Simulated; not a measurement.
# AuCN: biaxial against axial strain

The task, for AuCN: strain the cell in the xy plane and along z independently.

Method: DFT PBE+D3(BJ), scalar-relativistic, plane waves, PAW.

1 further run of the same task is left out (set aside as unsound or not needed).

## 1. The system as given

The structure is hexagonal, space group P6mm (No. 183). The conventional cell has a = 3.662 Å, b = 3.662 Å, c = 5.113 Å, α = 90.00°, β = 90.00°, γ = 120.00°. Around C (site symmetry 6mm) lie 1 N at 1.17 Å. Around Au (site symmetry 6mm) lie 1 C at 1.94 Å and 1 N at 2.00 Å. N (site symmetry 6mm) is surrounded by 1 C at 1.17 Å.

As a file:

```cif
data_structure
_symmetry_space_group_name_H-M 'P6mm'
_symmetry_Int_Tables_number 183
_cell_length_a 3.6616
_cell_length_b 3.6616
_cell_length_c 5.1135
_cell_angle_alpha 90.000
_cell_angle_beta 90.000
_cell_angle_gamma 120.000
_cell_volume 59.37
loop_
_atom_site_label
_atom_site_type_symbol
_atom_site_symmetry_multiplicity
_atom_site_Wyckoff_symbol
_atom_site_fract_x
_atom_site_fract_y
_atom_site_fract_z
_atom_site_occupancy
C1 C 1 a 0.00000 0.00000 0.39928 1
Au1 Au 1 a 0.00000 0.00000 0.01914 1
N1 N 1 a 0.00000 0.00000 0.62758 1
```

It goes back to an entry of the Materials Project, which need not be the stable form.

The cell is taken as given, not relaxed at this level.

## 2. The reference cell

The reference gives a free energy of -13783.7607 eV, pressure -2.67 GPa, largest force 0.178 eV/Å and gap on the mesh 2.03 eV. It was computed beforehand with the settings of the runs below.

## 3. The scan: biaxial against axial strain

The cell is strained by p along both x and y and by q along z, with fractional coordinates fixed.

## 4. At p = -0.080, q = -0.080

input.yaml reads:

```yaml
crystal:
  lattice:
    - [3.3686534813, 0.0, 0.0]
    - [-1.6843267406, 2.9173394913, 0.0]
    - [0.0, 0.0, 4.70438136]
  atoms:
    - { symbol: C, position: [0.0, 0.0, 0.39928] }
    - { symbol: Au, position: [0.0, 0.0, 0.019144] }
    - { symbol: "N", position: [0.0, 0.0, 0.627577] }
basis:
  ecutwfc: 420
kpoints:
  mp_grid: { grid: [9, 9, 6] }
hamiltonian:
  xc: pbe
  dispersion: d3bj
scf:
  occupations: { method: gaussian, width: 0.05 }
output:
  forces: true
  stress: true
  eigenvalues: true
```

On the command line:

```
$ dft run input.yaml --threads 1 --pin off --max-ram 1228MiB --backend cpu --events-out ev --progress --plain --runs-dir out
```

Output (excerpt; [...] marks lines left out):

```text
Warning: RAYON_NUM_THREADS=1 ignored (pool sized by the plan → 1); use --threads N
[...]
Pseudopotentials: kind: paw
Pseudopotential: C, paw, valence charge 4, recommended cutoff 420 eV (normal), C.paw
Pseudopotential: Au, paw, valence charge 19, recommended cutoff 420 eV (normal), Au.paw
Pseudopotential: N, paw, valence charge 5, recommended cutoff 420 eV (normal), N.paw
Functional definition: PBE
[...]
Crystal: 3 atoms, lattice volume = 46.232 Å³
Basis set: ecut = 420 eV, 915 PW (Γ), exchange–correlation on 48×48×64 points (8 copies of the dense FFT grid, shifted against one another)
Bands: 18, of which v1, the nominal top of the filled ones, is band 14 counted from 1 (13 counted from 0)
Symmetry: 12 space group operations
[...]
SCF converged after 7 iterations
Free energy (F): -13782.689238 eV
[...]
E sigma→0 (E₀):  -13782.689238 eV
Fermi energy:    8.400607 eV
[...]
--- Forces (eV/Å), atoms counted from 1 ---
  atom   1  C      0.00000000     0.00000000    -9.03242895
  atom   2  Au     0.00000000     0.00000000    -0.73901021
  atom   3  N     -0.00000000     0.00000000     9.77156805
[...]
--- Stress (GPa, compression-positive) ---
        0.588849      -0.000000      -0.000000
        0.000000       0.588849       0.000000
       -0.000000       0.000000     108.752880
  P = ⅓ Tr σ = 36.6435 GPa (366.435 kbar)
--- Band table (eV; the first three rows and the last of 48) ---
  k-point 0: bands = ["-97.1023", "-49.1597", "-48.2638", "-48.2638", "-11.1490", "-1.7629", "0.7561", "3.3157", "3.7703", "3.7703", "4.1155", "4.1155", "4.8460", "4.8460", "15.1137", "15.9175", "15.9175", "16.6866"]
[...]
```

It took 1.4 s on 1 thread of an x86-64 CPU, shared host; peak memory 0.38 GiB.

## 5. Point p = -0.080, q = 0.000

input.yaml, as its differences from that of step 4:

```diff
@@ -4,3 +4,3 @@
     - [-1.6843267406, 2.9173394913, 0.0]
-    - [0.0, 0.0, 4.70438136]
+    - [0.0, 0.0, 5.113458]
   atoms:
```

On the command line:

```
$ dft run input.yaml --threads 1 --pin off --max-ram 1228MiB --backend cpu --events-out ev --progress --plain --runs-dir out
```

Output (excerpt; [...] marks lines left out):

```text
[...]
SCF converged after 7 iterations
Free energy (F): -13783.814483 eV
[...]
E sigma→0 (E₀):  -13783.814483 eV
Fermi energy:    7.273206 eV
[...]
--- Forces (eV/Å), atoms counted from 1 ---
  atom   1  C     -0.00000000    -0.00000000     0.42136489
  atom   2  Au     0.00000000     0.00000000     0.00559491
  atom   3  N      0.00000000     0.00000000    -0.42699931
[...]
--- Stress (GPa, compression-positive) ---
        0.017962      -0.000000       0.000000
       -0.000000       0.017962       0.000000
        0.000000       0.000000      -5.290748
  P = ⅓ Tr σ = -1.7516 GPa (-17.516 kbar)
--- Band table (eV; the first three rows and the last of 48) ---
  k-point 0: bands = ["-97.9279", "-49.7987", "-49.1368", "-49.1368", "-11.1510", "-1.4618", "-0.5348", "2.4139", "3.5527", "3.5527", "3.7897", "3.7897", "3.9379", "3.9379", "12.4888", "13.3279", "13.3279", "14.9308"]
[...]
```

Wall time 1.4 s (1 thread of an x86-64 CPU, shared host); peak memory 0.39 GiB.

## 6. Changing settings: dispersion d3bjatm, eigensolver.kind davidson

input.yaml, as its differences from that of step 5:

```diff
@@ -15,8 +15,9 @@
   xc: pbe
-  dispersion: d3bj
+  dispersion: d3bjatm
 scf:
   occupations: { method: gaussian, width: 0.05 }
+  eigensolver: { kind: davidson }
 output:
   forces: true
+  eigenvalues: true
   stress: true
-  eigenvalues: true
```

On the command line:

```
$ dft run input.yaml --threads 1 --pin off --max-ram 1228MiB --backend cpu --events-out ev --progress --plain --runs-dir out
```

Output (excerpt; [...] marks lines left out):

```text
Warning: RAYON_NUM_THREADS=1 ignored (pool sized by the plan → 1); use --threads N
[...]
Pseudopotentials: kind: paw
Pseudopotential: C, paw, valence charge 4, recommended cutoff 420 eV (normal), C.paw
Pseudopotential: Au, paw, valence charge 19, recommended cutoff 420 eV (normal), Au.paw
Pseudopotential: N, paw, valence charge 5, recommended cutoff 420 eV (normal), N.paw
Functional definition: PBE
[...]
Crystal: 3 atoms, lattice volume = 50.253 Å³
[...]
  atom   3  N      0.00000000    -0.00000000    -0.42705884
[...]
--- Stress (GPa, compression-positive) ---
        0.298480      -0.000000       0.000000
       -0.000000       0.298480       0.000000
        0.000000       0.000000      -5.026219
  P = ⅓ Tr σ = -1.4764 GPa (-14.764 kbar)
--- Band table (eV; the first three rows and the last of 48) ---
  k-point 0: bands = ["-97.9280", "-49.7987", "-49.1369", "-49.1369", "-11.1511", "-1.4619", "-0.5349", "2.4139", "3.5526", "3.5526", "3.7897", "3.7897", "3.9378", "3.9378", "12.4888", "13.3279", "13.3279"]
[...]
```

It took 2.3 s on 1 thread of an x86-64 CPU, shared host; peak memory 0.36 GiB.

| run | ending | energy change | pressure (GPa) | gap (eV) | force (eV/Å) | cycles | time |
| --- | --- | --- | --- | --- | --- | --- | --- |
| step 5 | converged | 0 | -1.8 | 1.21 | 0.43 | 7 | 1.4 s |
| variant | converged | +14.5 meV/atom (offset of the dispersion model) | -1.5 | 1.21 | 0.43 | 7 | 2.3 s |

Changing the dispersion term and solver moves the energy by +14.5 meV/atom. Cost: 2.3 s against 1.4 s.

## 7. Point p = -0.080, q = 0.080

input.yaml, as its differences from that of step 5:

```diff
@@ -4,3 +4,3 @@
     - [-1.6843267406, 2.9173394913, 0.0]
-    - [0.0, 0.0, 5.113458]
+    - [0.0, 0.0, 5.52253464]
   atoms:
```

On the command line:

```
$ dft run input.yaml --threads 1 --pin off --max-ram 1228MiB --backend cpu --events-out ev --progress --plain --runs-dir out
```

Output (excerpt; [...] marks lines left out):

```text
[...]
SCF converged after 7 iterations
Free energy (F): -13782.935782 eV
[...]
E sigma→0 (E₀):  -13782.935782 eV
Fermi energy:    6.237060 eV
[...]
--- Forces (eV/Å), atoms counted from 1 ---
  atom   1  C     -0.00000000    -0.00000000     6.27625572
  atom   2  Au     0.00000000    -0.00000000     0.43318548
  atom   3  N     -0.00000000    -0.00000000    -6.70944481
[...]
--- Stress (GPa, compression-positive) ---
       -0.456634      -0.000000       0.000000
       -0.000000      -0.456634       0.000000
        0.000000       0.000000     -57.356342
  P = ⅓ Tr σ = -19.4232 GPa (-194.232 kbar)
--- Band table (eV; the first three rows and the last of 48) ---
  k-point 0: bands = ["-98.7085", "-50.4729", "-49.9672", "-49.9672", "-10.9528", "-1.5468", "-1.1620", "1.5454", "3.0304", "3.0304", "3.0494", "3.0494", "3.7103", "3.7103", "9.9163", "11.3790", "11.3790", "13.4707"]
[...]
```

It took 1.5 s on 1 thread of an x86-64 CPU, shared host; peak memory 0.4 GiB.

## 8. Changed: eigensolver.kind davidson, dr2_threshold 1.0e-11, ecutwfc left out

input.yaml, as its differences from that of step 7:

```diff
@@ -9,4 +9,2 @@
     - { symbol: "N", position: [0.0, 0.0, 0.627577] }
-basis:
-  ecutwfc: 420
 kpoints:
@@ -18,5 +16,7 @@
   occupations: { method: gaussian, width: 0.05 }
+  eigensolver: { kind: davidson }
+  convergence: { dr2_threshold: 1.0e-11 }
 output:
   forces: true
+  eigenvalues: true
   stress: true
-  eigenvalues: true
```

On the command line:

```
$ dft run input.yaml --threads 1 --pin off --max-ram 1228MiB --backend cpu --events-out ev --progress --plain --runs-dir out
```

Output (excerpt; [...] marks lines left out):

```text
Warning: RAYON_NUM_THREADS=1 ignored (pool sized by the plan → 1); use --threads N
[...]
Pseudopotentials: kind: paw
Pseudopotential: C, paw, valence charge 4, recommended cutoff 420 eV (normal), C.paw
Pseudopotential: Au, paw, valence charge 19, recommended cutoff 420 eV (normal), Au.paw
Pseudopotential: N, paw, valence charge 5, recommended cutoff 420 eV (normal), N.paw
Functional definition: PBE
[...]
Crystal: 3 atoms, lattice volume = 54.273 Å³
[...]
  atom   3  N      0.00000000     0.00000000    -6.70944492
[...]
--- Stress (GPa, compression-positive) ---
       -0.456642      -0.000000       0.000000
       -0.000000      -0.456642       0.000000
       -0.000000       0.000000     -57.356346
  P = ⅓ Tr σ = -19.4232 GPa (-194.232 kbar)
--- Band table (eV; the first three rows and the last of 48) ---
  k-point 0: bands = ["-98.7084", "-50.4728", "-49.9672", "-49.9672", "-10.9528", "-1.5468", "-1.1620", "1.5454", "3.0304", "3.0304", "3.0495", "3.0495", "3.7103", "3.7103", "9.9164", "11.3790", "11.3790"]
[...]
```

Run time: 2.7 s. Hardware: 1 thread of an x86-64 CPU, shared host; peak memory 0.38 GiB.

| run | ending | energy change | pressure (GPa) | gap (eV) | force (eV/Å) | cycles | time |
| --- | --- | --- | --- | --- | --- | --- | --- |
| step 7 | converged | 0 | -19.4 | 1.33 | 6.71 | 7 | 1.5 s |
| variant | converged | 0.0 meV/atom | -19.4 | 1.33 | 6.71 | 10 | 2.7 s |

The changed solver and convergence setting doesn't alter the result here (within 0.5 meV/atom). Cost: 10 SCF cycles against 7, 2.7 s against 1.5 s.

## 9. p = 0.000, q = -0.080

input.yaml, as its differences from that of step 7:

```diff
@@ -2,5 +2,5 @@
   lattice:
-    - [3.3686534813, 0.0, 0.0]
-    - [-1.6843267406, 2.9173394913, 0.0]
-    - [0.0, 0.0, 5.52253464]
+    - [3.661579871, 0.0, 0.0]
+    - [-1.8307899355, 3.1710211862, 0.0]
+    - [0.0, 0.0, 4.70438136]
   atoms:
```

On the command line:

```
$ dft run input.yaml --threads 1 --pin off --max-ram 1228MiB --backend cpu --events-out ev --progress --plain --runs-dir out
```

Output (excerpt; [...] marks lines left out):

```text
[...]
SCF converged after 7 iterations
Free energy (F): -13782.655598 eV
[...]
E sigma→0 (E₀):  -13782.655598 eV
Fermi energy:    6.240861 eV
[...]
--- Forces (eV/Å), atoms counted from 1 ---
  atom   1  C     -0.00000000     0.00000000    -9.35122248
  atom   2  Au     0.00000000    -0.00000000    -0.71398914
  atom   3  N     -0.00000000     0.00000000    10.06503684
[...]
--- Stress (GPa, compression-positive) ---
       -1.330896      -0.000000      -0.000000
       -0.000000      -1.330896       0.000000
       -0.000000       0.000000      91.301922
  P = ⅓ Tr σ = 29.5467 GPa (295.467 kbar)
--- Band table (eV; the first three rows and the last of 48) ---
  k-point 0: bands = ["-99.0846", "-51.1520", "-50.2508", "-50.2508", "-13.1578", "-3.7648", "-1.0841", "1.4174", "1.4174", "1.9088", "1.9088", "2.0669", "2.9596", "2.9596", "13.1264", "13.5655", "13.5655", "14.2216"]
[...]
```

Wall time 1.7 s (1 thread of an x86-64 CPU, shared host); peak memory 0.4 GiB.

## 10. Changing settings: hubbard.sites [{species: Au, l: d, u_eff: 2.0}], hubbard.double_counting fll

input.yaml, as its differences from that of step 9:

```diff
@@ -16,2 +16,3 @@
   dispersion: d3bj
+  hubbard: { sites: [{ species: Au, l: d, u_eff: 2.0 }], double_counting: fll }
 scf:
@@ -20,3 +21,3 @@
   forces: true
+  eigenvalues: true
   stress: true
-  eigenvalues: true
```

On the command line:

```
$ dft run input.yaml --threads 1 --pin off --max-ram 1228MiB --backend cpu --events-out ev --progress --plain --runs-dir out
```

Output:

```text
Warning: RAYON_NUM_THREADS=1 ignored (pool sized by the plan → 1); use --threads N
C: projections on atomic orbitals take those of the free atom [He] 2s2 2p2, of charge +0.00 (hamiltonian.pseudopotentials.projection_atoms); the dataset's partial waves leave at most 3.7e-9 of an orbital's norm unspanned inside its sphere
Au: projections on atomic orbitals take those of the free atom [Kr 4d10 4f14] 5s2 5p6 5d10 6s1, of charge +0.00 (hamiltonian.pseudopotentials.projection_atoms); the dataset's partial waves leave at most 9.9e-5 of an orbital's norm unspanned inside its sphere
N: projections on atomic orbitals take those of the free atom [He] 2s2 2p3, of charge +0.00 (hamiltonian.pseudopotentials.projection_atoms); the dataset's partial waves leave at most 9.3e-9 of an orbital's norm unspanned inside its sphere
Engine: dft, x86_64-unknown-linux-gnu
Pseudopotentials: kind: paw
Pseudopotential: C, paw, valence charge 4, recommended cutoff 420 eV (normal), C.paw
Pseudopotential: Au, paw, valence charge 19, recommended cutoff 420 eV (normal), Au.paw
Pseudopotential: N, paw, valence charge 5, recommended cutoff 420 eV (normal), N.paw
Functional definition: PBE
  parameter kappa = 0.804
  parameter beta = 0.06672455060314922
  exchange = pbe_x(kappa = kappa, mu = beta*pi^2/3)
  correlation = pbe_c(beta = beta)
Crystal: 3 atoms, lattice volume = 54.622 Å³
Basis set: ecut = 420 eV, 1035 PW (Γ), exchange–correlation on 50×50×64 points (8 copies of the dense FFT grid, shifted against one another)
Bands: 18, of which v1, the nominal top of the filled ones, is band 14 counted from 1 (13 counted from 0)
Symmetry: 12 space group operations
Space group: P6mm (ITA 183), of the structure as read, at distance tolerance 3.8e-5 Å
k-points: 48 of 486 (time reversal used)
Non-local potential: C, projectors of the file, l = 0: 2, l = 1: 2, l = 2: 1
Non-local potential: Au, projectors of the file, l = 0: 3, l = 1: 2, l = 2: 2, l = 3: 1
Non-local potential: N, projectors of the file, l = 0: 2, l = 1: 2, l = 2: 1
PAW form: soft (Blöchl's): semilocal exchange-correlation on the pseudo side does not see the compensation charge
PAW one-centre angular grid: C, 110 points (default); XC on 64 Gauss nodes
PAW one-centre angular grid: Au, 590 points (default); XC on 64 Gauss nodes
PAW one-centre angular grid: N, 110 points (default); XC on 64 Gauss nodes
Initial density: superposition of atomic densities (chi_scale 0.1, normalization cell, long waves of neutral atoms under a Hubbard term (reshape's long-wave potential 0.04 eV rms, cloud 2.07 Å wide))
Initial wavefunctions: pseudopotential atomic-orbital guess
Functional: x = pbe(κ = 0.804, μ = 0.2195149727645171), c = pbe(β = 0.06672455060314922)
SCF iter   1: F=—  HF=-13784.719492 eV  |F-HF|=—  |Δ(HF+E_count)|=         —  Δρ=1.27e-1  dr2=8.34e0  ethr=3.10e-3  ⟨swp⟩=5.9  Hψ=4329  notcnv=0
preconditioner: auto → Resta (q_TF=auto, 2.441 Å⁻¹)  ε∞=4.2  [insulator: Δε(μ)=1.292 eV  Ē_g=12.617 eV  σ=0.050 eV  W_gap=1.00  n_scr=20 (ndim 8)  ℏωp=22.5 eV  f_vac=0.071  D(μ)=0.00/eV (n_scr^D=0)  ε∞_Penn≈4.2]
SCF iter   2: F=—  HF=-13782.398268 eV  |F-HF|=—  |Δ(HF+E_count)|=    2.32e0  Δρ=4.71e-2  dr2=7.62e-1  ethr=3.10e-3  ⟨swp⟩=3.0  Hψ=2102  notcnv=0
SCF iter   3: F=—  HF=-13782.147841 eV  |F-HF|=—  |Δ(HF+E_count)|=   2.50e-1  Δρ=1.45e-2  dr2=6.12e-2  ethr=2.72e-3  ⟨swp⟩=2.0  Hψ=1912  notcnv=0
SCF iter   4: F=—  HF=-13782.136923 eV  |F-HF|=—  |Δ(HF+E_count)|=   1.09e-2  Δρ=4.78e-3  dr2=8.54e-3  ethr=2.19e-4  ⟨swp⟩=2.0  Hψ=1629  notcnv=0
SCF iter   5: F=—  HF=-13782.138208 eV  |F-HF|=—  |Δ(HF+E_count)|=   1.28e-3  Δρ=1.74e-3  dr2=2.64e-3  ethr=3.05e-5  ⟨swp⟩=2.0  Hψ=1534  notcnv=0
SCF iter   6: F=—  HF=-13782.138462 eV  |F-HF|=—  |Δ(HF+E_count)|=   2.54e-4  Δρ=5.78e-4  dr2=3.06e-4  ethr=9.42e-6  ⟨swp⟩=2.1  Hψ=1339  notcnv=0
SCF iter   7: F=—  HF=-13782.138698 eV  |F-HF|=—  |Δ(HF+E_count)|=   2.36e-4  Δρ=1.32e-4  dr2=8.21e-6  ethr=1.09e-6  ⟨swp⟩=2.0  Hψ=1411  notcnv=0
SCF iter   8: F=—  HF=-13782.138707 eV  |F-HF|=—  |Δ(HF+E_count)|=   9.28e-6  Δρ=2.66e-5  dr2=5.37e-7  ethr=2.93e-8  ⟨swp⟩=2.1  Hψ=1301  notcnv=0
SCF iter   9: F=-13782.138708 eV  HF=-13782.138708 eV  |F-HF|=3.40e-8  |Δ(HF+E_count)|=   5.19e-7  Δρ=6.83e-6  dr2=2.44e-8  ethr=3.57e-10  ⟨swp⟩=6.8  Hψ=4376  notcnv=0
SCF 1 converged in 9 iterations: F = -13782.138708 eV  dr2 = 2.44e-8
SCF converged after 9 iterations
Free energy (F): -13782.138708 eV
Harris-Foulkes:  -13782.138708 eV  (|F-HF|=3.40e-8)
Internal energy: -13782.138708 eV  (E = F + TS)
E sigma→0 (E₀):  -13782.138708 eV
Fermi energy:    6.161674 eV
--- Per-component energies (eV) ---
  E_band       = -508.280704
  E_kinetic    = 832.851008
  E_local      = -3603.302617  (includes V_loc(G=0)·N_el)
  E_nonlocal   = 151.286123
  E_hartree    = 1459.561945
  E_xc         = -335.860164
  E_vxc        = -410.265421  (∫ρ·V_xc dr)
  E_hubbard    = 0.498516  (on-site DFT+U / exact-exchange correction)
  E_vhub       = -8.435766  (the Hubbard potential's part of the band-sum identity)
  E_paw        = -9934.952305  (= ΣΔE_a)
  E_vpaw       = -389.536252  (= ΣTr[D̂ρ^β])
  E_aug_tail   = 0.001514  (compensation charges beyond the density's cutoff)
  E_ewald      = -2351.616388
  E_disp       = -0.606341  (pairwise vdW)
  E_smearing   = -0.000000  (= −TS)
  E_closure    = 0.000000  (closes the sum)
  Σ components = -13782.138708   (vs F -13782.138708, Δ=0.00e0)
--- Forces (eV/Å), atoms counted from 1 ---
  atom   1  C     -0.00000000     0.00000000    -8.68564865
  atom   2  Au     0.00000000    -0.00000000    -0.78605406
  atom   3  N      0.00000000     0.00000000     9.47174722
  max |Σ_I F_I| component: 4.45e-5 eV/Å
--- Stress (GPa, compression-positive) ---
       -1.251419      -0.000000      -0.000000
       -0.000000      -1.251419       0.000000
       -0.000000       0.000000      93.993713
  P = ⅓ Tr σ = 30.4970 GPa (304.970 kbar)
--- Band table (eV; the first three rows and the last of 48) ---
  k-point 0: bands = ["-98.8425", "-50.9067", "-50.0357", "-50.0357", "-13.2349", "-3.9570", "-1.1238", "1.1323", "1.1323", "1.4689", "1.4689", "1.9058", "2.1185", "2.1185", "13.1182", "13.4722", "13.4722", "14.1735"]
  k-point 1: bands = ["-98.8426", "-50.9067", "-50.0357", "-50.0357", "-13.1952", "-4.4366", "-0.5069", "0.4052", "0.4052", "1.9045", "2.1204", "2.1204", "2.4263", "2.4263", "12.4463", "12.7233", "12.7233", "14.5107"]
  k-point 2: bands = ["-98.8426", "-50.9069", "-50.0357", "-50.0357", "-13.1128", "-5.1216", "-0.1433", "-0.1433", "0.4949", "1.8833", "2.1242", "2.1242", "3.5197", "3.5197", "11.3832", "11.3832", "11.7094", "14.2410"]
  k-point 47: bands = ["-98.8424", "-50.9063", "-50.0403", "-50.0403", "-12.9527", "-5.2497", "-0.8589", "-0.8589", "1.3821", "2.2524", "2.2524", "3.7897", "3.7897", "4.7086", "8.3785", "8.3785", "14.3118", "14.3118"]
Occupation matrices written to <dir>
```

Run time: 3.1 s. Hardware: 1 thread of an x86-64 CPU, shared host; peak memory 0.42 GiB.

| run | ending | energy change | pressure (GPa) | gap (eV) | force (eV/Å) | cycles | time |
| --- | --- | --- | --- | --- | --- | --- | --- |
| step 9 | converged | 0 | 29.5 | 2.03 | 10.07 | 7 | 1.7 s |
| variant | converged | +172.3 meV/atom (U changed: no physical gain or loss) | 30.5 | 2.20 | 9.47 | 9 | 3.1 s |

Changing the Hubbard U moves the energy by +172.3 meV/atom, and the pressure goes from 29.5 to 30.5 GPa, the gap on the mesh goes from 2.03 to 2.20 eV and the largest force goes from 10.07 to 9.47 eV/Å. The U term adds an energy of its own, so the shift says nothing about which run is better. U shifts the shell's levels, filled ones down and empty ones up, which widens the gap here. Cost: 9 SCF cycles against 7, 3.1 s against 1.7 s.

## 11. Point p = 0.000, q = 0.080

input.yaml, as its differences from that of step 9:

```diff
@@ -4,3 +4,3 @@
     - [-1.8307899355, 3.1710211862, 0.0]
-    - [0.0, 0.0, 4.70438136]
+    - [0.0, 0.0, 5.52253464]
   atoms:
```

On the command line:

```
$ dft run input.yaml --threads 1 --pin off --max-ram 1228MiB --backend cpu --events-out ev --progress --plain --runs-dir out
```

Output (excerpt; [...] marks lines left out):

```text
Warning: RAYON_NUM_THREADS=1 ignored (pool sized by the plan → 1); use --threads N
[...]
Pseudopotentials: kind: paw
Pseudopotential: C, paw, valence charge 4, recommended cutoff 420 eV (normal), C.paw
Pseudopotential: Au, paw, valence charge 19, recommended cutoff 420 eV (normal), Au.paw
Pseudopotential: N, paw, valence charge 5, recommended cutoff 420 eV (normal), N.paw
Functional definition: PBE
[...]
Crystal: 3 atoms, lattice volume = 64.122 Å³
[...]
  atom   3  N      0.00000000    -0.00000000    -6.48659102
[...]
--- Stress (GPa, compression-positive) ---
       -1.521297      -0.000000       0.000000
       -0.000000      -1.521297      -0.000000
        0.000000      -0.000000     -49.216966
  P = ⅓ Tr σ = -17.4199 GPa (-174.199 kbar)
--- Band table (eV; the first three rows and the last of 48) ---
  k-point 0: bands = ["-100.3452", "-52.1324", "-51.6068", "-51.6068", "-12.7002", "-3.1754", "-2.7558", "0.5781", "1.1794", "1.1794", "1.5032", "1.5032", "1.5273", "1.5273", "8.2889", "9.2499", "9.2499", "11.4096"]
[...]
```

It took 1.8 s on 1 thread of an x86-64 CPU, shared host; peak memory 0.4 GiB.

(Part 1 of 4 ends here.)
